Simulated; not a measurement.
Theory: DFT PBE+D3(BJ), scalar-relativistic, plane waves, PAW. Settings: cutoff 420 eV, Γ-centred meshes spaced at most about 0.3 Å⁻¹ (2π included), Gaussian smearing. No spin polarisation.

Temperature and zero-point effects are left out.

Two forms of CaSe were relaxed alike.

A.

Space group Cmmm (No. 65). a = 5.070 Å, b = 5.088 Å, c = 3.591 Å, α = 90.00°, β = 90.00°, γ = 90.00°
| atom | site | symmetry | x | y | z |
| --- | --- | --- | --- | --- | --- |
| Ca | 2a | mmm | 0.0000 | 0.0000 | 0.0000 |
| Se | 2c | mmm | 0.5000 | 0.0000 | 0.5000 |

B.

Space group Fm-3m (No. 225). a = 5.871 Å, b = 5.871 Å, c = 5.871 Å, α = 90.00°, β = 90.00°, γ = 90.00°
```json
{"atom": "Ca", "site": "4a", "symmetry": "m-3m", "x": "0.0000", "y": "0.0000", "z": "0.0000"}
{"atom": "Se", "site": "4b", "symmetry": "m-3m", "x": "0.5000", "y": "0.0000", "z": "0.0000"}
```

Question: Which is lower in energy, and by how much?

Answer: B is lower, by 0.31 eV/atom. A has space group Cmmm (No. 65), 23.2 Å³/atom and a gap of 0.71 eV on its mesh; B has the rock salt type, space group Fm-3m (No. 225), 25.3 Å³/atom and a gap of 1.98 eV. Counting Se atoms around Ca (those within 1.25 times the shortest such distance or 1.15 times the sum of covalent radii), A has Ca 8 and B has Ca 6. The lower one is the more open, so pressure narrows the difference. In A, Ca has 8 Se at 3.11 Å and 6 Ca at 3.59 Å; Se has 8 Ca at 3.11 Å and 6 Se at 3.59 Å. In B, around Ca lie 6 Se at 2.94 Å; Se is surrounded by 6 Ca at 2.94 Å. Origin: A, invented; B, reached from a Materials Project cell.

Kohn–Sham gaps at this level usually fall short of measured ones. Cells relaxed within their symmetry can be saddle points.
